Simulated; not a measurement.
**AgI: pressure against volume**

The task here is to estimate one member of a computed series from the others.

Program: an electronic-structure code. Level of theory: DFT LDA, scalar-relativistic. These are calculated values, not measurements.

## The starting structure

Symmetry: P6_3mc, No. 186, hexagonal system. Conventional cell: a = 4.580 Å, b = 4.580 Å, c = 7.510 Å, α = 90.00°, β = 90.00°, γ = 120.00°. Ag (site symmetry 3m) is surrounded by 4 I at 2.81 to 2.82 Å. I (site symmetry 3m) has 4 Ag at 2.81 to 2.82 Å as nearest neighbours.

As a file:

```cif
data_structure
_symmetry_space_group_name_H-M 'P 1'
_symmetry_Int_Tables_number 1
_cell_length_a 4.5800
_cell_length_b 4.5800
_cell_length_c 7.5100
_cell_angle_alpha 90.000
_cell_angle_beta 90.000
_cell_angle_gamma 120.000
_cell_volume 136.43
loop_
_atom_site_label
_atom_site_type_symbol
_atom_site_fract_x
_atom_site_fract_y
_atom_site_fract_z
_atom_site_occupancy
Ag1 Ag 0.33333 0.66667 0.00000 1
Ag2 Ag 0.66667 0.33333 0.50000 1
I1 I 0.33333 0.66667 0.37500 1
I2 I 0.66667 0.33333 0.87500 1
```

Atoms are numbered in the order of the input: Ag1, Ag2, I3, I4.

The first run:

The input, input.yaml:

```yaml
crystal:
  lattice:
    - [4.5181020796, 0.0, 0.0]
    - [-2.2590510398, 3.9127911778, 0.0]
    - [0.0, 0.0, 7.4085010713]
  atoms:
    - { symbol: Ag, position: [0.3333333333, 0.6666666667, 0.0] }
    - { symbol: Ag, position: [0.6666666667, 0.3333333333, 0.5] }
    - { symbol: I, position: [0.3333333333, 0.6666666667, 0.375] }
    - { symbol: I, position: [0.6666666667, 0.3333333333, 0.875] }
kpoints:
  mp_grid: { grid: [8, 8, 4] }
  band_path:
    path:
      - [0.0, 0.0, 0.0]
      - [0.5, 0.0, 0.0]
      - [0.3333333333, 0.3333333333, 0.0]
      - [0.0, 0.0, 0.0]
      - [0.0, 0.0, 0.5]
      - [0.5, 0.0, 0.5]
      - [0.3333333333, 0.3333333333, 0.5]
      - [0.0, 0.0, 0.5]
      - [0.5, 0.0, 0.5]
    npoints: 5
scf:
  occupations: { method: fermi_dirac, width: 0.01 }
hamiltonian:
  xc: lda
  pseudopotentials: { kind: all_electron, lapw: { basis_error: 0.0005 } }
output:
  forces: true
  stress: true
  eigenvalues: true
```

Started as:

```console
$ dft run input.yaml --threads 1 --pin off --max-ram 6144MiB --backend cpu --events-out ev --progress --plain --runs-dir out
```

Steps of the session up to this table: Volume × 0.96, LAPW; Volume × 0.96, PAW; Volume × 0.96, crystal datasets; Volume × 0.99, LAPW; Volume × 0.99, PAW; Volume × 0.99, crystal datasets; Volume × 1.02, LAPW; Volume × 1.02, PAW; Volume × 1.02, crystal datasets; Volume × 1.06, LAPW; Volume × 1.06, PAW; Volume × 1.06, crystal datasets.

One table of the session follows, with a row left open; its other results are not shown here.

It belongs to the step «The equation of state». 

| method | volume (Å³/atom) | pressure (GPa) | largest force (eV/Å) |
| --- | --- | --- | --- |
| LAPW | 32.743 | -0.91 | 0.016 |
| LAPW | 33.766 | -1.94 | 0.010 |
| LAPW | 34.789 | -2.78 | 0.005 |
| LAPW | 36.153 | -3.65 | 0.000 |
| PAW | 32.743 | -0.92 | 0.016 |
| PAW | 33.766 | ? | ? |
| PAW | 34.789 | -2.78 | 0.005 |
| PAW | 36.153 | -3.66 | 0.000 |
| crystal datasets | 32.743 | -0.91 | 0.016 |
| crystal datasets | 33.766 | -1.94 | 0.010 |
| crystal datasets | 34.789 | -2.78 | 0.005 |
| crystal datasets | 36.153 | -3.65 | 0.000 |

**Question.** Estimate the row for PAW, 33.766.

As computed: pressure (GPa): -1.95; largest force (eV/Å): 0.010. In the column «pressure (GPa)» it lies between crystal datasets, 34.789 (-2.78) and LAPW, 33.766 (-1.94).

To keep in mind: Warnings in the runs' records: gradients without spin orbit, crystal datasets made.

Run times: 12 timed runs behind this (inputs of 4 atoms) needed 16 s to 2.8 min of wall time each (median 22 s), on one thread of Arm Neoverse V1. The hosts were shared with other jobs. The program was a development build.
